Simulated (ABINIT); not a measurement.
# ZrC (Fm-3m) in ABINIT: further runs, part 2 of 2

ABINIT 10.8.3 (patched build). Earlier steps stand in the parts before.

### Step 5. Band structure, PBE

run.abi

```
# Datasets: ground state, then fixed potential
ndtset 2

# Pseudopotentials
pp_dirpath "./"
pseudos "Zr_ONCV_PBE-1.2.upf, C_ONCV_PBE-1.2.upf"

# Structure
acell 3.344615075 3.344615075 3.344615075 Angstrom
rprim
     0.0000000000     0.7071067812     0.7071067812
     0.7071067812     0.0000000000     0.7071067812
     0.7071067812     0.7071067812     0.0000000000
ntypat 2
znucl 40 6
natom 2
typat 1 2
xcart
     2.3650000000     2.3650000000     2.3650000000
     0.0000000000     0.0000000000     0.0000000000 Angstrom

# Plane-wave basis
ecut 41.0

# Exchange and correlation
ixc 11

# Bands and occupations
occopt 3
tsmear 0.05 eV

# SCF cycle
nstep 100

# Output
iomode 3
prtwf 0
prteig 0
prtebands 0
enunit 1
prtden1 1
prtvha1 1
prtvclmb1 1
prtpot1 1
prtelf1 1

# Dataset 1
kptopt1 1
ngkpt1 10 10 10
nshiftk1 1
shiftk1 0.0 0.0 0.0
nband1 12
tolvrs1 1.0e-10

# Dataset 2: bands along G-X-W-K-G-L-U-W-L-K
iscf2 -2
getden2 1
nband2 16
nbdbuf2 2
tolwfr2 1.0e-12
kptopt2 -9
ndivsm2 5
prteig2 1
kptbounds2
     0.0000000000     0.0000000000     0.0000000000
     0.5000000000     0.0000000000     0.5000000000
     0.5000000000     0.2500000000     0.7500000000
     0.3750000000     0.3750000000     0.7500000000
     0.0000000000     0.0000000000     0.0000000000
     0.5000000000     0.5000000000     0.5000000000
     0.6250000000     0.2500000000     0.6250000000
     0.5000000000     0.2500000000     0.7500000000
     0.5000000000     0.5000000000     0.5000000000
     0.3750000000     0.3750000000     0.7500000000
```

Potentials or basis: SG15 NC PBE v1.2.

Run with:

```bash
> abinit run.abi > log 2>&1
```

Results (log left out):

* Free energy: -1447.7630 eV
* Pressure: -2.9 GPa
* Band gap on the k mesh: none (metal or under the smearing width)
* Valence electrons inside the program's atomic spheres: Zr 8.37; C 3.80

Levels at the corners of the path, in eV from the Fermi level:
| point | band 4 | band 5 | band 6 | band 7 | band 8 | band 9 | band 10 | band 11 | band 12 | band 13 |
| --- | --- | --- | --- | --- | --- | --- | --- | --- | --- | --- |
| Γ | -25.93 | -11.25 | 0.93 | 0.93 | 0.93 | 1.07 | 1.07 | 1.07 | 2.75 | 2.75 |
| X | -26.19 | -10.07 | -2.11 | -1.71 | 0.03 | 0.03 | 4.34 | 5.51 | 5.51 | 7.74 |
| W | -26.22 | -9.41 | -2.61 | -2.35 | -2.35 | 3.22 | 3.22 | 5.52 | 6.87 | 6.87 |
| K | -26.13 | -9.47 | -3.02 | -2.31 | -1.56 | 1.48 | 4.76 | 5.26 | 7.17 | 7.29 |
| Γ | -25.93 | -11.25 | 0.93 | 0.93 | 0.93 | 1.07 | 1.07 | 1.07 | 2.75 | 2.75 |
| L | -26.00 | -8.26 | -5.24 | -2.89 | -2.89 | 4.38 | 4.38 | 5.19 | 6.47 | 9.88 |
| U | -26.13 | -9.47 | -3.02 | -2.31 | -1.56 | 1.48 | 4.76 | 5.26 | 7.17 | 7.29 |
| W | -26.22 | -9.41 | -2.61 | -2.35 | -2.35 | 3.22 | 3.22 | 5.52 | 6.87 | 6.87 |
| L | -26.00 | -8.26 | -5.24 | -2.89 | -2.89 | 4.38 | 4.38 | 5.19 | 6.47 | 9.88 |
| K | -26.13 | -9.47 | -3.02 | -2.31 | -1.56 | 1.48 | 4.76 | 5.26 | 7.17 | 7.29 |

### Step 6. Band structure, SOGGA

run.abi

```
ndtset 2

pp_dirpath "./"
pseudos "Zr.GGA_PBE-JTH.xml, C.GGA_PBE-JTH.xml"

acell 3*1.0
rprim
     0.0000000000     4.4692022847     4.4692022847
     4.4692022847     0.0000000000     4.4692022847
     4.4692022847     4.4692022847     0.0000000000
ntypat 2
znucl 40 6
natom 2
typat 1 2
xred
     0.5000000000     0.5000000000     0.5000000000
     0.0000000000     0.0000000000     0.0000000000

ecut 20.0
pawecutdg 40.0

ixc -150130

occopt 3
tsmear 0.05 eV

nstep 100

iomode 3
prtwf 0
prteig 0
prtebands 0
prtden1 1

kptopt1 1
ngkpt1 10 10 10
nshiftk1 1
shiftk1 0.0 0.0 0.0
nband1 12
tolvrs1 1.0e-9

iscf2 -2
getden2 1
nband2 16
nbdbuf2 2
tolwfr2 1.0e-12
kptopt2 -9
ndivsm2 8
prteig2 1
prtvol2 -3
kptbounds2
     0.0000000000     0.0000000000     0.0000000000
     0.5000000000     0.0000000000     0.5000000000
     0.5000000000     0.2500000000     0.7500000000
     0.3750000000     0.3750000000     0.7500000000
     0.0000000000     0.0000000000     0.0000000000
     0.5000000000     0.5000000000     0.5000000000
     0.6250000000     0.2500000000     0.6250000000
     0.5000000000     0.2500000000     0.7500000000
     0.5000000000     0.5000000000     0.5000000000
     0.3750000000     0.3750000000     0.7500000000
```

Potentials or basis: JTH PAW PBE v2.0.

Run with:

```bash
> abinit run.abi > log 2>&1
```

Results (log left out):

- Free energy: -1448.7383 eV
- Pressure: -10.2 GPa
- Band gap on the k mesh: none (metal or under the smearing width)
- Valence electrons inside the program's atomic spheres: Zr 9.02; C 2.35

Levels at the corners of the path, in eV from the Fermi level:
```
point  band 4  band 5  band 6  band 7  band 8  band 9  band 10  band 11  band 12  band 13
    Γ  -25.76  -11.26    0.95    0.95    0.95    1.04     1.04     1.04     2.76     2.76
    X  -26.03  -10.03   -2.14   -1.80    0.04    0.04     4.39     5.58     5.58     7.85
    W  -26.05   -9.36   -2.62   -2.39   -2.39    3.22     3.22     5.59     6.88     6.96
    K  -25.96   -9.42   -3.07   -2.34   -1.55    1.44     4.80     5.32     7.24     7.36
    Γ  -25.76  -11.26    0.95    0.95    0.95    1.04     1.04     1.04     2.76     2.76
    L  -25.84   -8.20   -5.31   -2.89   -2.89    4.43     4.43     5.24     6.27    10.00
    U  -25.96   -9.42   -3.07   -2.34   -1.55    1.44     4.80     5.32     7.24     7.36
    W  -26.05   -9.36   -2.62   -2.39   -2.39    3.22     3.22     5.59     6.88     6.96
    L  -25.84   -8.20   -5.31   -2.89   -2.89    4.43     4.43     5.24     6.27    10.00
    K  -25.96   -9.42   -3.07   -2.34   -1.55    1.44     4.80     5.32     7.24     7.36
```

Caveat: the PAW data sets were made with another functional, which shifts forces and pressure a little.

### Step 7. Summary

| task | level | potentials or basis | spin | cutoff (eV) | fine-grid cutoff | gap on the mesh (eV) | pressure (GPa) |
| --- | --- | --- | --- | --- | --- | --- | --- |
| band structure | AM05 | JTH PAW PBE v2.0 | SOC, no magnetisation | 544 | 1088.46 eV | none | -9.4 |
| band structure | rPW86PBE | JTH PAW PBE v2.0 | SOC, no magnetisation | 544 | 1088.46 eV | none | 4.0 |
| equation of state | BP86+D3(BJ) | JTH PAW PBE v2.0 | off | 544 | 1088.46 eV | - | - |
| band structure | PBE | SG15 NC PBE v1.2 | off | 1116 | - | none | -2.9 |
| band structure | SOGGA | JTH PAW PBE v2.0 | off | 544 | 1088.46 eV | none | -10.2 |

Alike in all rows: cell as given; k mesh 10 × 10 × 10; smearing fermi-dirac 0.05 eV.

Caveats: the PAW data sets were made with another functional, which shifts forces and pressure a little (some runs); pressures at fixed basis lie under the slope of the energies (some runs).

Total energies depend on the potentials used, so only differences within one code and one set of settings carry meaning.
